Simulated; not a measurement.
# Mo2C (P-3m1): further runs

The runs below take Mo2C through projected density of states, with r2SCAN, r2SCAN+U.

Everything below comes from runs of the program. Logs are shortened: lines on timing, memory, paths and dates and some standing lists are left out, and cuts for length are marked.

## (1) Starting point

Symmetry: P-3m1, No. 164, trigonal system. Conventional cell: a = 3.056 Å, b = 3.056 Å, c = 4.639 Å, α = 90.00°, β = 90.00°, γ = 120.00°. Around Mo (site symmetry 3m) lie 3 C at 2.11 Å. C (site symmetry -3m) is surrounded by 6 Mo at 2.11 Å.

The cell comes from a database or a generator and needn't be the stable form of this composition.

## (2) Projected density of states, r2SCAN

input.yaml

```yaml
crystal:
  lattice:
    - [3.0560497016, 0.0, 0.0]
    - [-1.5280248508, 2.6466166768, 0.0]
    - [0.0, 0.0, 4.63895685]
  atoms:
    - { symbol: Mo, position: [0.6666666667, 0.3333333333, 0.75023157] }
    - { symbol: Mo, position: [0.3333333333, 0.6666666667, 0.24976843] }
    - { symbol: C, position: [0.0, 0.0, 0.5] }
hamiltonian:
  xc: r2scan
  pseudopotentials: { kind: paw }
kpoints:
  mp_grid: { grid: [10, 10, 6] }
scf:
  occupations: { method: fermi_dirac, width: 0.05 }
  n_extra_bands: 7
output:
  forces: true
  stress: true
  eigenvalues: true
  dos: { projected: true, de: 0.05, nscf_kmesh: { grid: [15, 15, 9] } }
  write_density: true
  write_potential: true
  elf: true
  volumetric_format: npy
```

Potentials or basis: built-in PAW.

The run is started by

```sh
dft run input.yaml --threads 2 --pin off --max-ram 5632MiB --backend cpu --events-out ev --progress --plain --runs-dir out
```

The log of the run:

```text
Warning: RAYON_NUM_THREADS=2 ignored (pool sized by the plan → 2); use --threads N
scf.n_extra_bands = 7 over 16 filled bands (N_el = 32.0): the run solves 23 bands
Engine: dft, aarch64-unknown-linux-gnu
Pseudopotentials: kind: paw
Pseudopotential: Mo, paw, valence charge 14, recommended cutoff 500 eV (meta_gga), Mo.paw
Pseudopotential: C, paw, valence charge 4, recommended cutoff 500 eV (meta_gga), C.paw
Functional definition: r2SCAN
  parameter k0 = 0.174
  parameter k1 = 0.065
  parameter a1 = 4.9479
  exchange = r2scan_x(k0 = k0, k1 = k1, a1 = a1)
  correlation = r2scan_c
Crystal: 3 atoms, lattice volume = 37.521 Å³
Basis set: ecut = 500 eV, 953 PW (Γ), exchange–correlation on 96×96×144 points (64 copies of the dense FFT grid, shifted against one another)
Bands: 23, of which v1, the nominal top of the filled ones, is band 16 counted from 1 (15 counted from 0)
Symmetry: 12 space group operations
Space group: P-3m1 (ITA 164), of the structure as read, at distance tolerance 3.3e-5 Å
k-points: 72 of 600
Non-local potential: Mo, projectors of the file, l = 0: 3, l = 1: 2, l = 2: 2, l = 3: 1
Non-local potential: C, projectors of the file, l = 0: 2, l = 1: 2, l = 2: 1
PAW form: soft (Blöchl's): semilocal exchange-correlation on the pseudo side does not see the compensation charge
PAW frozen core: Mo, regenerated for the run's functional (the file was generated under x = pbe(κ = 0.804, μ = 0.2195149727645171), c = pbe(β = 0.06672455060314922))
PAW frozen core: C, regenerated for the run's functional (the file was generated under x = pbe(κ = 0.804, μ = 0.2195149727645171), c = pbe(β = 0.06672455060314922))
PAW one-centre angular grid: Mo, 590 points (default); XC on 160 Gauss nodes
PAW one-centre angular grid: C, 302 points (default); XC on 239 of its mesh's 2573 points in the sphere
Initial density: superposition of atomic densities (neutral atoms: chi_scale 0, normalization atom), corrected by the library's trained network
Initial wavefunctions: pseudopotential atomic-orbital guess
Functional: x = r2scan, c = r2scan; τ floored in thin density (d = 2e-4 eV/Å³)
SCF iter   1: F=—  HF=-10187.033957 eV  |F-HF|=—  |Δ(HF+E_count)|=         —  Δρ=9.67e-3  dr2=1.74e-2  dr2_τ=1.49e-1  ethr=1.77e-3  ⟨swp⟩=5.9  Hψ=7801  notcnv=0  defer=7
preconditioner: auto → none  [metal: Δε(μ)=0.025 eV  Ē_g=8.517 eV  σ=0.050 eV  W_gap=0.13  n_scr=8 (ndim 8)  ℏωp=24.2 eV  f_vac=0.000  D(μ)=2.11/eV (n_scr^D=22)  sad-step TF]
SCF iter   2: F=—  HF=-10187.058962 eV  |F-HF|=—  |Δ(HF+E_count)|=   2.50e-2  Δρ=5.76e-3  dr2=6.12e-3  dr2_τ=2.47e-4  ethr=5.43e-5  ⟨swp⟩=2.0  Hψ=3248  notcnv=0  defer=64
SCF iter   3: F=—  HF=-10187.060257 eV  |F-HF|=—  |Δ(HF+E_count)|=   1.30e-3  Δρ=1.24e-3  dr2=6.50e-4  dr2_τ=6.27e-5  ethr=1.91e-5  ⟨swp⟩=2.0  Hψ=2967  notcnv=0  defer=64
SCF iter   4: F=—  HF=-10187.060173 eV  |F-HF|=—  |Δ(HF+E_count)|=   8.40e-5  Δρ=5.16e-4  dr2=1.25e-4  dr2_τ=1.93e-5  ethr=2.03e-6  ⟨swp⟩=2.0  Hψ=2179  notcnv=0  defer=64
SCF iter   5: F=—  HF=-10187.060180 eV  |F-HF|=—  |Δ(HF+E_count)|=   7.78e-6  Δρ=2.75e-4  dr2=5.37e-5  dr2_τ=3.90e-6  ethr=3.91e-7  ⟨swp⟩=2.0  Hψ=2183  notcnv=0  defer=64
SCF iter   6: F=—  HF=-10187.060176 eV  |F-HF|=—  |Δ(HF+E_count)|=   4.41e-6  Δρ=1.04e-4  dr2=2.80e-6  dr2_τ=1.90e-7  ethr=1.68e-7  ⟨swp⟩=2.0  Hψ=2004  notcnv=0  defer=64
SCF iter   7: F=—  HF=-10187.060178 eV  |F-HF|=—  |Δ(HF+E_count)|=   2.12e-6  Δρ=3.22e-5  dr2=2.52e-7  dr2_τ=9.14e-9  ethr=8.76e-9  ⟨swp⟩=2.0  Hψ=2110  notcnv=0  defer=64
SCF iter   8: F=-10187.060179 eV  HF=-10187.060178 eV  |F-HF|=9.08e-9  |Δ(HF+E_count)|=   2.92e-7  Δρ=5.69e-6  dr2=6.26e-9  dr2_τ=4.98e-10  ethr=3.13e-10  ⟨swp⟩=12.5  Hψ=10293  notcnv=0
SCF 1 converged in 8 iterations: F = -10187.060179 eV  dr2 = 6.26e-9
NSCF: frozen V_eff on 211 k-points
SCF converged after 8 iterations
Free energy (F): -10187.060179 eV
Harris-Foulkes:  -10187.060178 eV  (|F-HF|=9.08e-9)
Internal energy: -10187.043807 eV  (E = F + TS)
E sigma→0 (E₀):  -10187.051993 eV
Entropy (-TS):   -0.016371 eV (-5.457 meV/atom)
Fermi energy:    19.873617 eV
--- Per-component energies (eV) ---
  E_band       = -141.425110
  E_kinetic    = 969.567541
  E_local      = -1735.845742  (includes V_loc(G=0)·N_el)
  E_nonlocal   = 310.028996
  E_hartree    = 575.290028
  E_xc         = -405.065791
  E_vxc        = -578.827569  (∫ρ·V_xc dr)
  E_paw        = -6534.344042  (= ΣΔE_a)
  E_vpaw       = -294.302869  (= ΣTr[D̂ρ^β])
  E_aug_tail   = 0.000003  (compensation charges beyond the density's cutoff)
  E_vtau       = 37.374204  (kinetic-family band-sum trace: ∫τ·v_τ [+ j·A + Jᵃ·Aᵃ] dr)
  E_ewald      = -3366.207619
  E_core_change = -0.467181  (= ΣΔE_core)
  E_smearing   = -0.016371  (= −TS)
  E_closure    = -0.000000  (closes the sum)
  Σ components = -10187.060179   (vs F -10187.060179, Δ=0.00e0)
--- Forces (eV/Å), atoms counted from 1 ---
  atom   1  Mo     0.00000000    -0.00000000     0.05194818
  atom   2  Mo     0.00000000     0.00000000    -0.05194818
  atom   3  C     -0.00000000    -0.00000000     0.00000000
  max |Σ_I F_I| component: 6.94e-18 eV/Å
--- Stress (GPa, compression-positive) ---
       -0.832138       0.000000       0.000000
        0.000000      -0.832138      -0.000000
        0.000000      -0.000000       0.820334
  P = ⅓ Tr σ = -0.2813 GPa (-2.813 kbar)
--- Band table (eV; the first three rows and the last of 72) ---
  k-point 0: bands = ["-43.7255", "-43.5443", "-17.5773", "-16.8092", "-16.8092", "-16.6541", "-16.6541", "-16.4927", "5.9567", "12.3092", "14.5742", "14.5742", "17.0892", "18.5949", "18.6135", "18.6135", "18.7666", "18.7666", "20.4823", "20.4823", "21.9856", "27.0498", "27.0498"]
  k-point 1: bands = ["-43.7136", "-43.5565", "-17.5096", "-16.7989", "-16.7989", "-16.6646", "-16.6646", "-16.5689", "6.0561", "12.2414", "14.4846", "14.4846", "17.0707", "18.3127", "18.3419", "18.3419", "19.0953", "19.0953", "20.8430", "20.8430", "22.4855", "26.5168", "26.5168"]
  k-point 2: bands = ["-43.6810", "-43.5898", "-17.3234", "-16.7719", "-16.7707", "-16.7707", "-16.6930", "-16.6930", "6.2668", "12.0768", "14.3282", "14.3282", "17.0767", "17.8836", "17.9287", "17.9287", "19.9437", "19.9437", "21.2992", "21.2992", "23.3375", "25.4705", "25.4705"]
  k-point 71: bands = ["-43.5594", "-43.5578", "-17.3878", "-17.3731", "-17.1668", "-17.0994", "-16.6771", "-16.6747", "7.1586", "13.1481", "13.3052", "14.5172", "17.2244", "17.4954", "17.5712", "19.2076", "20.1151", "20.9597", "22.8433", "23.3331", "25.0339", "25.4764", "27.8261"]
```

It took 9.4 s on 2 threads of Arm Neoverse V1, shared host; peak memory 0.44 GiB.

Results:

```
Free energy                          : -10187.0602 eV
Pressure                             : -0.3 GPa
Largest force                        : 0.052 eV/Å
Band gap on the k mesh               : none (metal or under the smearing width)
Density of states at the Fermi level : 1.36 states/eV per cell
```

Forces on the atoms (eV/Å):
```
Mo   0.000  0.000  0.052
Mo   0.000  0.000 -0.052
C    0.000  0.000  0.000
```

Levels at points of the mesh, in eV from the Fermi level:
| k point | band 12 | band 13 | band 14 | band 15 | band 16 | band 17 | band 18 | band 19 | band 20 | band 21 |
| --- | --- | --- | --- | --- | --- | --- | --- | --- | --- | --- |
| (0.00, 0.00, 0.00) | -5.30 | -2.78 | -1.28 | -1.26 | -1.26 | -1.11 | -1.11 | 0.61 | 0.61 | 2.11 |
| (0.00, 0.00, -0.50) | -5.61 | -2.75 | -2.20 | -2.11 | -2.11 | 0.73 | 0.73 | 1.42 | 1.42 | 3.85 |
| (0.00, -0.50, 0.00) | -5.35 | -4.98 | -2.89 | -1.38 | 1.24 | 2.03 | 2.63 | 2.69 | 3.02 | 3.30 |
| (0.00, -0.50, -0.50) | -5.08 | -3.71 | -2.02 | -1.65 | -0.45 | 0.71 | 1.63 | 2.15 | 2.75 | 2.76 |

States per cell in windows of 1 eV (zero at the Fermi level; states under -8 eV left out):
```tsv
from (eV)	total	Mo 4d	C 2p	Mo 5s	C 2s	Mo 4p	Mo 4s
-8.0	0.93	0.39	0.39	0.11	0.00	0.01	0.02
-7.0	1.69	0.75	0.74	0.13	0.01	0.03	0.03
-6.0	3.38	1.66	1.59	0.05	0.00	0.06	0.01
-5.0	0.46	0.44	0.02	0.00	0.00	0.00	0.00
-4.0	1.90	1.67	0.05	0.11	0.02	0.02	0.00
-3.0	2.62	2.07	0.16	0.25	0.04	0.04	0.00
-2.0	1.71	1.39	0.08	0.14	0.04	0.01	0.00
-1.0	1.24	1.15	0.05	0.01	0.00	0.00	0.00
0.0	2.10	1.89	0.15	0.03	0.01	0.00	0.00
1.0	3.17	2.85	0.21	0.05	0.02	0.00	0.00
2.0	2.30	1.83	0.29	0.10	0.03	0.00	0.00
3.0	1.15	0.71	0.27	0.04	0.06	0.00	0.00
4.0	1.54	0.82	0.49	0.04	0.10	0.01	0.00
5.0	1.36	0.70	0.44	0.04	0.11	0.00	0.00
6.0	1.04	0.48	0.32	0.08	0.11	0.00	0.00
7.0	0.72	0.19	0.11	0.23	0.08	0.00	0.01
```

Caveat: the PAW data sets come from PBE, with cores solved anew for the run's functional, which leaves a small shift of forces and pressure; the density of states is complete only up to the lowest level of the last band computed.

## (3) Projected density of states, r2SCAN+U

Changes to input.yaml since step 2:

```diff
@@ -12,2 +12,3 @@
   pseudopotentials: { kind: paw }
+  hubbard: { sites: [{ species: Mo, l: d, u_eff: 1.0 }] }
 kpoints:
```

Potentials or basis: built-in PAW.

The run is started by

```sh
dft run input.yaml --threads 2 --pin off --max-ram 5632MiB --backend cpu --events-out ev --progress --plain --runs-dir out
```

The log of the run:

```text
Warning: RAYON_NUM_THREADS=2 ignored (pool sized by the plan → 2); use --threads N
Mo: projections on atomic orbitals take those of the free atom [Ar 3d10] 4s2 4p6 4d5 5s1, of charge +0.00 (hamiltonian.pseudopotentials.projection_atoms); the dataset's partial waves leave at most 6.0e-6 of an orbital's norm unspanned inside its sphere
C: projections on atomic orbitals take those of the free atom [He] 2s2 2p2, of charge +0.00 (hamiltonian.pseudopotentials.projection_atoms); the dataset's partial waves leave at most 3.7e-9 of an orbital's norm unspanned inside its sphere
scf.n_extra_bands = 7 over 16 filled bands (N_el = 32.0): the run solves 23 bands
[... 10 set-up lines as earlier in the session ...]
Crystal: 3 atoms, lattice volume = 37.521 Å³
Basis set: ecut = 500 eV, 953 PW (Γ), exchange–correlation on 96×96×144 points (64 copies of the dense FFT grid, shifted against one another)
Bands: 23, of which v1, the nominal top of the filled ones, is band 16 counted from 1 (15 counted from 0)
[... 2 set-up lines as earlier in the session ...]
k-points: 72 of 600
[... 7 set-up lines as earlier in the session ...]
Initial density: superposition of atomic densities (chi_scale 0.1, normalization cell, long waves of neutral atoms under a Hubbard term (reshape's long-wave potential 0.01 eV rms, cloud 2.30 Å wide))
[... 2 set-up lines as earlier in the session ...]
SCF iter   1: F=—  HF=-10187.396045 eV  |F-HF|=—  |Δ(HF+E_count)|=         —  Δρ=1.51e-1  dr2=1.23e1  dr2_τ=9.91e-1  ethr=3.10e-3  ⟨swp⟩=5.9  Hψ=7747  notcnv=0  defer=6
preconditioner: auto → none  [metal: Δε(μ)=0.022 eV  Ē_g=9.345 eV  σ=0.050 eV  W_gap=0.11  n_scr=8 (ndim 8)  ℏωp=24.2 eV  f_vac=0.000  D(μ)=2.28/eV (n_scr^D=22)  sad-step TF]
SCF iter   2: F=—  HF=-10184.739167 eV  |F-HF|=—  |Δ(HF+E_count)|=    2.66e0  Δρ=5.51e-2  dr2=1.34e0  dr2_τ=2.85e-1  ethr=3.10e-3  ⟨swp⟩=3.0  Hψ=3718  notcnv=0  defer=68
SCF iter   3: F=—  HF=-10184.551838 eV  |F-HF|=—  |Δ(HF+E_count)|=   1.87e-1  Δρ=1.38e-2  dr2=3.61e-2  dr2_τ=9.82e-3  ethr=3.10e-3  ⟨swp⟩=3.0  Hψ=3674  notcnv=0  defer=66
SCF iter   4: F=—  HF=-10184.580107 eV  |F-HF|=—  |Δ(HF+E_count)|=   2.83e-2  Δρ=7.54e-3  dr2=5.39e-2  dr2_τ=2.65e-3  ethr=1.13e-4  ⟨swp⟩=3.5  Hψ=3464  notcnv=0  defer=66
SCF iter   5: F=—  HF=-10184.570319 eV  |F-HF|=—  |Δ(HF+E_count)|=   9.79e-3  Δρ=1.84e-3  dr2=2.72e-3  dr2_τ=2.05e-4  ethr=1.13e-4  ⟨swp⟩=2.1  Hψ=2660  notcnv=0  defer=66
SCF iter   6: F=—  HF=-10184.569914 eV  |F-HF|=—  |Δ(HF+E_count)|=   4.05e-4  Δρ=4.75e-4  dr2=6.56e-5  dr2_τ=1.63e-6  ethr=8.50e-6  ⟨swp⟩=1.8  Hψ=2317  notcnv=0  defer=64
SCF iter   7: F=—  HF=-10184.569940 eV  |F-HF|=—  |Δ(HF+E_count)|=   2.65e-5  Δρ=9.07e-5  dr2=3.13e-6  dr2_τ=2.52e-7  ethr=2.05e-7  ⟨swp⟩=2.8  Hψ=2806  notcnv=0  defer=64
SCF iter   8: F=—  HF=-10184.569940 eV  |F-HF|=—  |Δ(HF+E_count)|=   2.35e-7  Δρ=2.81e-5  dr2=2.89e-7  dr2_τ=6.67e-9  ethr=9.78e-9  ⟨swp⟩=2.4  Hψ=2081  notcnv=0  defer=64
SCF iter   9: F=-10184.569940 eV  HF=-10184.569940 eV  |F-HF|=2.09e-9  |Δ(HF+E_count)|=   1.23e-8  Δρ=4.02e-6  dr2=5.23e-9  dr2_τ=3.05e-10  ethr=3.13e-10  ⟨swp⟩=13.2  Hψ=10438  notcnv=0
SCF 1 converged in 9 iterations: F = -10184.569940 eV  dr2 = 5.23e-9
NSCF: frozen V_eff on 211 k-points
SCF converged after 9 iterations
Free energy (F): -10184.569940 eV
Harris-Foulkes:  -10184.569940 eV  (|F-HF|=2.09e-9)
Internal energy: -10184.553570 eV  (E = F + TS)
E sigma→0 (E₀):  -10184.561755 eV
Entropy (-TS):   -0.016370 eV (-5.457 meV/atom)
Fermi energy:    19.875122 eV
--- Per-component energies (eV) ---
  E_band       = -141.449092
  E_kinetic    = 969.607462
  E_local      = -1735.990469  (includes V_loc(G=0)·N_el)
  E_nonlocal   = 310.048110
  E_hartree    = 575.397534
  E_xc         = -405.070276
  E_vxc        = -578.832724  (∫ρ·V_xc dr)
  E_hubbard    = 2.489199  (on-site DFT+U / exact-exchange correction)
  E_vhub       = -0.124220  (the Hubbard potential's part of the band-sum identity)
  E_paw        = -6534.360332  (= ΣΔE_a)
  E_vpaw       = -294.324757  (= ΣTr[D̂ρ^β])
  E_aug_tail   = 0.000003  (compensation charges beyond the density's cutoff)
  E_vtau       = 37.373827  (kinetic-family band-sum trace: ∫τ·v_τ [+ j·A + Jᵃ·Aᵃ] dr)
  E_ewald      = -3366.207619
  E_core_change = -0.467181  (= ΣΔE_core)
  E_smearing   = -0.016370  (= −TS)
  E_closure    = 0.000000  (closes the sum)
  Σ components = -10184.569940   (vs F -10184.569940, Δ=0.00e0)
--- Forces (eV/Å), atoms counted from 1 ---
  atom   1  Mo     0.00000000    -0.00000000     0.06013114
  atom   2  Mo    -0.00000000     0.00000000    -0.06013114
  atom   3  C      0.00000000    -0.00000000     0.00000000
  max |Σ_I F_I| component: 3.70e-17 eV/Å
--- Stress (GPa, compression-positive) ---
       -0.763262       0.000000      -0.000000
       -0.000000      -0.763262       0.000000
        0.000000       0.000000       0.685217
  P = ⅓ Tr σ = -0.2804 GPa (-2.804 kbar)
--- Band table (eV; the first three rows and the last of 72) ---
  k-point 0: bands = ["-43.7191", "-43.5378", "-17.5692", "-16.8046", "-16.8046", "-16.6495", "-16.6495", "-16.4841", "5.9531", "12.3074", "14.5566", "14.5566", "17.0915", "18.5983", "18.6014", "18.6014", "18.7594", "18.7594", "20.5025", "20.5025", "21.9848", "27.0244", "27.0244"]
  k-point 1: bands = ["-43.7072", "-43.5501", "-17.5015", "-16.7943", "-16.7943", "-16.6600", "-16.6600", "-16.5603", "6.0524", "12.2395", "14.4652", "14.4652", "17.0733", "18.3166", "18.3629", "18.3629", "19.0579", "19.0579", "20.8616", "20.8616", "22.4842", "26.4922", "26.4922"]
  k-point 2: bands = ["-43.6746", "-43.5834", "-17.3152", "-16.7661", "-16.7661", "-16.7634", "-16.6884", "-16.6884", "6.2630", "12.0747", "14.3058", "14.3058", "17.0798", "17.8880", "17.9538", "17.9538", "19.9060", "19.9060", "21.3144", "21.3144", "23.3353", "25.4488", "25.4488"]
  k-point 71: bands = ["-43.5531", "-43.5518", "-17.3823", "-17.3674", "-17.1628", "-17.0946", "-16.6701", "-16.6676", "7.1368", "13.1442", "13.2960", "14.5110", "17.2157", "17.4761", "17.5605", "19.2298", "20.1188", "20.9652", "22.8493", "23.3408", "25.0235", "25.4521", "27.8228"]
Occupation matrices written to <dir>
```

It took 11 s on 2 threads of Arm Neoverse V1, shared host; peak memory 0.54 GiB.

What came out:

```
Free energy                          : -10184.5699 eV
Pressure                             : -0.3 GPa
Largest force                        : 0.060 eV/Å
Band gap on the k mesh               : none (metal or under the smearing width)
Density of states at the Fermi level : 1.35 states/eV per cell
```

Forces on the atoms (eV/Å):
```
Mo   0.000  0.000  0.060
Mo   0.000  0.000 -0.060
C    0.000  0.000  0.000
```

States per cell in windows of 0.5 eV (zero at the Fermi level; states under -8 eV left out):
| from (eV) | total | Mo 4d | C 2p | Mo 5s | C 2s | Mo 4p | Mo 4s |
| --- | --- | --- | --- | --- | --- | --- | --- |
| -8.0 | 0.14 | 0.06 | 0.06 | 0.02 | 0.00 | 0.00 | 0.00 |
| -7.5 | 1.08 | 0.46 | 0.45 | 0.12 | 0.00 | 0.02 | 0.03 |
| -7.0 | 0.81 | 0.35 | 0.36 | 0.07 | 0.00 | 0.02 | 0.01 |
| -6.5 | 0.86 | 0.40 | 0.38 | 0.05 | 0.00 | 0.02 | 0.01 |
| -6.0 | 2.11 | 1.05 | 0.98 | 0.03 | 0.00 | 0.04 | 0.00 |
| -5.5 | 1.00 | 0.49 | 0.48 | 0.00 | 0.00 | 0.02 | 0.00 |
| -5.0 | 0.16 | 0.15 | 0.00 | 0.00 | 0.00 | 0.00 | 0.00 |
| -4.5 | 0.41 | 0.39 | 0.01 | 0.00 | 0.00 | 0.00 | 0.00 |
| -4.0 | 0.74 | 0.68 | 0.02 | 0.02 | 0.00 | 0.01 | 0.00 |
| -3.5 | 1.37 | 1.15 | 0.04 | 0.12 | 0.02 | 0.02 | 0.00 |
| -3.0 | 1.32 | 1.03 | 0.09 | 0.13 | 0.03 | 0.02 | 0.00 |
| -2.5 | 1.20 | 0.95 | 0.07 | 0.12 | 0.02 | 0.02 | 0.00 |
| -2.0 | 0.99 | 0.77 | 0.05 | 0.10 | 0.03 | 0.01 | 0.00 |
| -1.5 | 0.61 | 0.56 | 0.02 | 0.02 | 0.00 | 0.00 | 0.00 |
| -1.0 | 0.62 | 0.58 | 0.03 | 0.00 | 0.00 | 0.00 | 0.00 |
| -0.5 | 0.64 | 0.60 | 0.03 | 0.00 | 0.00 | 0.00 | 0.00 |
| 0.0 | 0.97 | 0.87 | 0.07 | 0.01 | 0.00 | 0.00 | 0.00 |
| 0.5 | 1.23 | 1.10 | 0.09 | 0.02 | 0.01 | 0.00 | 0.00 |
| 1.0 | 1.63 | 1.47 | 0.11 | 0.02 | 0.01 | 0.00 | 0.00 |
| 1.5 | 1.55 | 1.39 | 0.10 | 0.03 | 0.01 | 0.00 | 0.00 |
| 2.0 | 1.25 | 1.03 | 0.13 | 0.05 | 0.01 | 0.00 | 0.00 |
| 2.5 | 0.96 | 0.70 | 0.17 | 0.05 | 0.01 | 0.00 | 0.00 |
| 3.0 | 0.53 | 0.34 | 0.13 | 0.02 | 0.02 | 0.00 | 0.00 |
| 3.5 | 0.60 | 0.34 | 0.15 | 0.01 | 0.05 | 0.00 | 0.00 |
| 4.0 | 0.97 | 0.51 | 0.31 | 0.03 | 0.07 | 0.00 | 0.00 |
| 4.5 | 0.52 | 0.27 | 0.17 | 0.01 | 0.03 | 0.00 | 0.00 |
| 5.0 | 0.71 | 0.36 | 0.25 | 0.02 | 0.04 | 0.00 | 0.00 |
| 5.5 | 0.70 | 0.36 | 0.21 | 0.02 | 0.07 | 0.00 | 0.00 |
| 6.0 | 0.52 | 0.24 | 0.16 | 0.04 | 0.05 | 0.00 | 0.00 |
| 6.5 | 0.50 | 0.21 | 0.15 | 0.06 | 0.05 | 0.00 | 0.00 |
| 7.0 | 0.30 | 0.09 | 0.05 | 0.09 | 0.04 | 0.00 | 0.00 |
| 7.5 | 0.43 | 0.08 | 0.04 | 0.20 | 0.04 | 0.00 | 0.01 |

Eigenvalues of the final occupation matrices:
```
  site  spin  trace               eigenvalues
site 1     1   2.55  0.48 0.48 0.50 0.55 0.55
site 2     1   2.55  0.48 0.48 0.50 0.55 0.55
```

Caveat: U without spin polarisation on a metal has little footing; the PAW data sets come from PBE, with cores solved anew for the run's functional, which leaves a small shift of forces and pressure; the U is typed as a test and isn't derived for this compound; the density of states is complete only up to the lowest level of the last band computed.

(Part 1 of 3 ends here.)
